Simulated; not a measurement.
# CuO (P4/mmm): further runs

One crystal, CuO, is run at these levels: PBE, PBEsol; tasks: projected density of states.

Everything below comes from runs of the program. Logs are shortened: lines on timing, memory, paths and dates and some standing lists are left out, and cuts for length are marked.

## (1) Starting point

Symmetry: P4/mmm, No. 123, tetragonal system. Conventional cell: a = 4.161 Å, b = 4.161 Å, c = 3.888 Å, α = 90.00°, β = 90.00°, γ = 90.00°. Cu (site symmetry mmm) has 4 O at 1.94 to 2.08 Å as nearest neighbours. Cu (site symmetry 4/mmm) has 6 O at 1.94 to 2.08 Å as nearest neighbours. O (site symmetry 4/mmm) has 6 Cu at 1.94 to 2.08 Å as nearest neighbours. O (site symmetry mmm) has 4 Cu at 1.94 to 2.08 Å as nearest neighbours.

Measurements of this composition are mostly on another form, of space group No. 15.

## (2) Projected density of states, PBE

File input.yaml:

```yaml
crystal:
  lattice:
    - [4.160937, 0.0, 0.0]
    - [0.0, 4.160937, 0.0]
    - [0.0, 0.0, 3.887643]
  atoms:
    - { symbol: Cu, position: [0.5, 0.0, 0.5] }
    - { symbol: Cu, position: [0.0, 0.5, 0.5] }
    - { symbol: Cu, position: [0.0, 0.0, 0.0] }
    - { symbol: O, position: [0.0, 0.0, 0.5] }
    - { symbol: O, position: [0.5, 0.0, 0.0] }
    - { symbol: O, position: [0.0, 0.5, 0.0] }
hamiltonian:
  xc: pbe
  pseudopotentials: { kind: paw }
kpoints:
  mp_grid: { grid: [7, 7, 7] }
scf:
  occupations: { method: fermi_dirac, width: 0.05 }
  n_extra_bands: 15
output:
  forces: true
  stress: true
  eigenvalues: true
  dos: { projected: true, de: 0.05, nscf_kmesh: { grid: [11, 11, 11] } }
```

Potentials or basis: built-in PAW.

The run is started by

```bash
> dft run input.yaml --threads 2 --pin off --max-ram 5632MiB --backend cpu --events-out ev --progress --plain --runs-dir out
```

The log of the run:

```text
Warning: RAYON_NUM_THREADS=2 ignored (pool sized by the plan → 2); use --threads N
scf.n_extra_bands = 15 over 38 filled bands (N_el = 75.0): the run solves 53 bands
Engine: dft, aarch64-unknown-linux-gnu
Pseudopotentials: kind: paw
Pseudopotential: Cu, paw, valence charge 19, recommended cutoff 420 eV (normal), Cu.paw
Pseudopotential: O, paw, valence charge 6, recommended cutoff 420 eV (normal), O.paw
Functional definition: PBE
  parameter kappa = 0.804
  parameter beta = 0.06672455060314922
  exchange = pbe_x(kappa = kappa, mu = beta*pi^2/3)
  correlation = pbe_c(beta = beta)
Crystal: 6 atoms, lattice volume = 67.308 Å³
Basis set: ecut = 420 eV, 1309 PW (Γ), exchange–correlation on 60×60×54 points (8 copies of the dense FFT grid, shifted against one another)
Bands: 53, of which v1, the nominal top of the filled ones, is band 38 counted from 1 (37 counted from 0)
Symmetry: 16 space group operations
Space group: P4/mmm (ITA 123), of the structure as read, at distance tolerance 4.1e-5 Å
k-points: 40 of 343
Non-local potential: Cu, projectors of the file, l = 0: 3, l = 1: 2, l = 2: 3, l = 3: 1
Non-local potential: O, projectors of the file, l = 0: 2, l = 1: 2, l = 2: 1
PAW form: soft (Blöchl's): semilocal exchange-correlation on the pseudo side does not see the compensation charge
PAW one-centre angular grid: Cu, 590 points (default); XC on 64 Gauss nodes
PAW one-centre angular grid: O, 110 points (default); XC on 64 Gauss nodes
Initial density: superposition of atomic densities (neutral atoms: chi_scale 0, normalization atom), corrected by the library's trained network
Initial wavefunctions: pseudopotential atomic-orbital guess
Functional: x = pbe(κ = 0.804, μ = 0.2195149727645171), c = pbe(β = 0.06672455060314922)
SCF iter   1: F=—  HF=-21572.179229 eV  |F-HF|=—  |Δ(HF+E_count)|=         —  Δρ=7.13e-3  dr2=2.93e-2  ethr=1.77e-3  ⟨swp⟩=5.6  Hψ=7984  notcnv=0  defer=65
preconditioner: auto → LDOS  [metal: Δε(μ)=0.016 eV  Ē_g=15.390 eV  σ=0.050 eV  W_gap=0.08  n_scr=26 (ndim 8)  ℏωp=32.3 eV  f_vac=0.127  D(μ)=3.55/eV (n_scr^D=30)  β→1.0]
SCF iter   2: F=—  HF=-21572.177714 eV  |F-HF|=—  |Δ(HF+E_count)|=   1.52e-3  Δρ=2.48e-3  dr2=2.07e-3  ethr=3.91e-5  ⟨swp⟩=2.1  Hψ=3334  notcnv=0  defer=336
SCF iter   3: F=—  HF=-21572.178788 eV  |F-HF|=—  |Δ(HF+E_count)|=   1.07e-3  Δρ=3.51e-3  dr2=4.81e-3  ethr=2.76e-6  ⟨swp⟩=2.0  Hψ=3445  notcnv=0  defer=336
SCF iter   4: F=—  HF=-21572.177560 eV  |F-HF|=—  |Δ(HF+E_count)|=   1.23e-3  Δρ=4.29e-4  dr2=1.10e-4  ethr=2.76e-6  ⟨swp⟩=2.0  Hψ=3099  notcnv=0  defer=336
SCF iter   5: F=—  HF=-21572.177557 eV  |F-HF|=—  |Δ(HF+E_count)|=   2.12e-6  Δρ=1.32e-4  dr2=9.12e-6  ethr=1.47e-7  ⟨swp⟩=2.3  Hψ=2464  notcnv=0  defer=336
SCF iter   6: F=—  HF=-21572.177472 eV  |F-HF|=—  |Δ(HF+E_count)|=   8.50e-5  Δρ=3.60e-5  dr2=7.62e-7  ethr=1.22e-8  ⟨swp⟩=2.1  Hψ=2806  notcnv=0  defer=336
SCF iter   7: F=—  HF=-21572.177472 eV  |F-HF|=—  |Δ(HF+E_count)|=   3.34e-8  Δρ=2.05e-5  dr2=2.14e-7  ethr=1.33e-10  ⟨swp⟩=9.6  Hψ=10576  notcnv=0
SCF iter   8: F=-21572.177472 eV  HF=-21572.177472 eV  |F-HF|=7.65e-8  |Δ(HF+E_count)|=   9.80e-9  Δρ=1.18e-5  dr2=6.69e-8  ethr=1.33e-10  ⟨swp⟩=4.3  Hψ=6156  notcnv=0
SCF 1 converged in 8 iterations: F = -21572.177472 eV  dr2 = 6.69e-8
NSCF: frozen V_eff on 126 k-points
SCF converged after 8 iterations
Free energy (F): -21572.177472 eV
Harris-Foulkes:  -21572.177472 eV  (|F-HF|=7.65e-8)
Internal energy: -21572.147176 eV  (E = F + TS)
E sigma→0 (E₀):  -21572.162324 eV
Entropy (-TS):   -0.030297 eV (-5.049 meV/atom)
Fermi energy:    10.034731 eV
--- Per-component energies (eV) ---
  E_band       = -1416.750115
  E_kinetic    = 1411.841434
  E_local      = -16077.890738  (includes V_loc(G=0)·N_el)
  E_nonlocal   = 1322.754066
  E_hartree    = 7005.220913
  E_xc         = -484.137272
  E_vxc        = -621.372762  (∫ρ·V_xc dr)
  E_paw        = -5463.103736  (= ΣΔE_a)
  E_vpaw       = -1462.512888  (= ΣTr[D̂ρ^β])
  E_aug_tail   = 0.008043  (compensation charges beyond the density's cutoff)
  E_ewald      = -9286.839884
  E_smearing   = -0.030297  (= −TS)
  E_closure    = 0.000000  (closes the sum)
  Σ components = -21572.177472   (vs F -21572.177472, Δ=0.00e0)
--- Forces (eV/Å), atoms counted from 1 ---
  atom   1  Cu     0.00000000    -0.00000000    -0.00000000
  atom   2  Cu    -0.00000000     0.00000000     0.00000000
  atom   3  Cu     0.00000000     0.00000000     0.00000000
  atom   4  O     -0.00000000     0.00000000     0.00000000
  atom   5  O      0.00000000    -0.00000000     0.00000000
  atom   6  O      0.00000000    -0.00000000     0.00000000
  max |Σ_I F_I| component: 3.56e-28 eV/Å
--- Stress (GPa, compression-positive) ---
        2.092425       0.000000       0.000000
        0.000000       2.092425       0.000000
        0.000000       0.000000       1.076689
  P = ⅓ Tr σ = 1.7538 GPa (17.538 kbar)
--- Band table (eV; the first three rows and the last of 40) ---
  k-point 0: bands = ["-102.5988", "-102.0956", "-102.0946", "-60.0399", "-59.9352", "-59.9352", "-59.6154", "-59.6142", "-59.5304", "-59.5304", "-59.2979", "-59.2979", "-9.8017", "-7.7704", "-7.3428", "4.0932", "4.2440", "4.2440", "6.7369", "6.7369", "6.7958", "7.0632", "7.1514", "7.1522", "7.2281", "7.2281", "7.6971", "7.7191", "7.7766", "8.0038", "8.0038", "8.2487", "8.2820", "8.2820", "8.5104", "8.5592", "8.5592", "8.5674", "8.6586", "11.3186", "16.0924", "17.5369", "18.8005", "18.8005", "21.1385", "21.7155", "23.4296", "24.3448", "24.3448", "25.7372", "25.7372", "28.0235", "28.0572"]
  k-point 1: bands = ["-102.5988", "-102.0956", "-102.0946", "-60.0399", "-59.9351", "-59.9351", "-59.6155", "-59.6142", "-59.5304", "-59.5304", "-59.2979", "-59.2979", "-9.7339", "-7.7790", "-7.3019", "3.8207", "4.2659", "4.2659", "6.1105", "6.1401", "6.2679", "6.2679", "7.0951", "7.1872", "7.5841", "7.5841", "7.7461", "7.7774", "7.7774", "7.8093", "8.2340", "8.2683", "8.3506", "8.3506", "8.5106", "8.8106", "8.9492", "8.9492", "9.0544", "12.0055", "16.4148", "17.9672", "18.5838", "18.5838", "20.3410", "22.5274", "23.5690", "23.9041", "23.9041", "26.1017", "26.1017", "26.4354", "29.0868"]
  k-point 2: bands = ["-102.5988", "-102.0956", "-102.0945", "-60.0399", "-59.9351", "-59.9351", "-59.6156", "-59.6142", "-59.5305", "-59.5305", "-59.2978", "-59.2978", "-9.5684", "-7.8113", "-7.2075", "3.3750", "4.3379", "4.3379", "4.8912", "5.1636", "5.6992", "5.6992", "7.1812", "7.2264", "7.3276", "7.3276", "7.6630", "7.8763", "8.0807", "8.0807", "8.1945", "8.5110", "8.6168", "8.6168", "8.6697", "9.0753", "9.4615", "9.4615", "9.6843", "13.4616", "17.0711", "18.1085", "18.1085", "19.1014", "19.5628", "23.3754", "23.3754", "23.7463", "23.9950", "24.9285", "26.1978", "26.1978", "27.2469"]
  k-point 39: bands = ["-102.5988", "-102.0951", "-102.0951", "-60.0401", "-59.9353", "-59.9353", "-59.6148", "-59.6148", "-59.5356", "-59.5251", "-59.3028", "-59.2931", "-9.1950", "-7.3945", "-7.3567", "2.1826", "2.7518", "2.7602", "4.6961", "4.7697", "4.7736", "4.9883", "5.3206", "7.4495", "7.7375", "7.7874", "7.9619", "8.0225", "8.0253", "8.1848", "8.6247", "8.8338", "8.9728", "9.5694", "10.1174", "11.0472", "11.0962", "11.1541", "11.1814", "12.2836", "16.8741", "18.0963", "18.1718", "19.1213", "19.1387", "21.4019", "21.6081", "24.1104", "25.9215", "26.2190", "26.8071", "26.9411", "27.9441"]
```

It took 12 s on 2 threads of Arm Neoverse V2, shared host; peak memory 0.44 GiB.

Results:

```
Free energy                          : -21572.1775 eV
Pressure                             : 1.8 GPa
Band gap on the k mesh               : none (metal or under the smearing width)
Density of states at the Fermi level : 3.91 states/eV per cell
```

Stress tensor (GPa, compression positive):
```
2.09 0.00 0.00
0.00 2.09 0.00
0.00 0.00 1.08
```

Levels at points of the mesh, in eV from the Fermi level:
```tsv
k point	band 35	band 36	band 37	band 38	band 39	band 40	band 41	band 42
(0.00, 0.00, 0.00)	-1.52	-1.48	-1.48	-1.47	-1.38	1.28	6.06	7.50
```

States per cell in windows of 1 eV (zero at the Fermi level; states under -8 eV left out):
```csv
from (eV),total,Cu 3d,O 2p,Cu 4s,O 2s,Cu 3p
-8.0,1.08,0.22,0.69,0.15,0.01,0.00
-7.0,3.20,0.62,2.19,0.32,0.03,0.00
-6.0,4.38,1.32,2.86,0.12,0.02,0.01
-5.0,4.84,2.11,2.62,0.04,0.02,0.00
-4.0,2.66,1.44,1.17,0.02,0.01,0.00
-3.0,10.19,8.90,1.06,0.17,0.03,0.00
-2.0,12.10,10.11,1.58,0.22,0.10,0.00
-1.0,6.32,3.21,2.79,0.10,0.13,0.00
0.0,2.76,1.34,1.32,0.04,0.03,0.00
1.0,0.53,0.23,0.25,0.03,0.01,0.00
2.0,0.35,0.02,0.04,0.14,0.04,0.00
3.0,1.11,0.05,0.19,0.41,0.07,0.00
4.0,0.64,0.04,0.13,0.29,0.03,0.00
5.0,0.69,0.01,0.08,0.36,0.05,0.00
6.0,1.42,0.02,0.17,0.72,0.07,0.00
7.0,1.83,0.01,0.15,0.76,0.04,0.00
```

Caveat: the pressure holds a Pulay correction of +0.7 GPa for the finite cutoff; an odd number of electrons without spin polarisation forces a metal; a magnetic or distorted state may lie lower; the run has no spin polarisation; semilocal functionals often make such compounds metallic where correlation or magnetic order opens a gap, which also shifts bond lengths.

(Continued in part 2 of 2.)
